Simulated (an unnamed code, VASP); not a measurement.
# Two plane-wave programs on RbCl

INCAR

```
PREC = Accurate ; ENCUT = 520
EDIFF = 1E-7 ; ISMEAR = -1
SIGMA = 0.05 ; LREAL = False
LASPH = True ; NELM = 80
ALGO = Normal ; ISIF = 2
LWAVE = False ; LCHARG = False
GGA = PS ; NBANDS = 15
```

Contents of KPOINTS:

```
Automatic mesh
0
Gamma
  7 7 7
```

Contents of POSCAR:

```
RbCl
1.0
    0.0000000000      3.2740000000      3.2740000000
    3.2740000000      0.0000000000      3.2740000000
    3.2740000000      3.2740000000      0.0000000000
Rb Cl
1 1
Direct
    0.0000000000      0.0000000000      0.0000000000
    0.5000000000      0.5000000000      0.5000000000
```

The input input.yaml:

```yaml
crystal:
  lattice:
    - [0.0, 3.274, 3.274]
    - [3.274, 0.0, 3.274]
    - [3.274, 3.274, 0.0]
  atoms:
    - { symbol: Rb, position: [0.0, 0.0, 0.0] }
    - { symbol: Cl, position: [0.5, 0.5, 0.5] }
hamiltonian:
  xc: pbesol
  pseudopotentials: { kind: paw }
kpoints:
  mp_grid: { grid: [7, 7, 7] }
  band_path:
    path:
      - [[0.0, 0.0, 0.0], [0.5, 0.0, 0.5], [0.5, 0.25, 0.75], [0.375, 0.375, 0.75], [0.0, 0.0, 0.0], [0.5, 0.5, 0.5], [0.625, 0.25, 0.625], [0.5, 0.25, 0.75], [0.5, 0.5, 0.5], [0.375, 0.375, 0.75]]
      - [[0.625, 0.25, 0.625], [0.5, 0.0, 0.5]]
    npoints: 14
scf:
  occupations: { method: fermi_dirac, width: 0.05 }
  n_extra_bands: 6
output:
  forces: true
  stress: true
  eigenvalues: true
  fatbands: false
```

Alike in both runs: functional PBEsol; k mesh 7 × 7 × 7; occupations fermi-dirac, width 0.05 eV; no spin polarisation.

```csv
,VASP,unnamed code
version,VASP 6.6.1,unnamed code
potentials or method,"VASP PAW PBE potentials, release 64 (Rb_sv, Cl)",unnamed-code PAW
plane-wave cutoff (eV),520,420
valence electrons in the cell,16,16
task,single point,band structure
```

```tsv
	VASP	unnamed code	unnamed code less VASP
gap on the k mesh at the Fermi level (eV)	4.89	4.89	+0.004
least direct gap on the mesh (eV)	4.89	4.89	+0.004
pressure (GPa)	0.0	0.0	-0.02
```

With one functional, cell and mesh, what is left measures potentials, basis and numerics.

Caveats: the PAW data sets were made with another functional, which shifts forces and pressure a little (VASP); an odd mesh through Γ misses points on the zone boundary, where band edges often lie (VASP); the PAW data sets come from PBE, with cores solved anew for the run's functional, which leaves a small shift of forces and pressure (unnamed code). As with any semilocal functional, this PBEsol gap is likely too small.

How long it took:

- unnamed code: 2.2 s of wall time on 2 threads of an AMD EPYC 7R43 (Zen 3), started by `dft run input.yaml --threads 2 --pin off --max-ram 5632MiB --backend cpu --events-out ev --progress --plain --runs-dir out`.

Each run was timed once on a host shared with other jobs, which can slow it. A run may also have computed things that aren't shown. The unnamed code was a development build. These times show the scale of the cost.
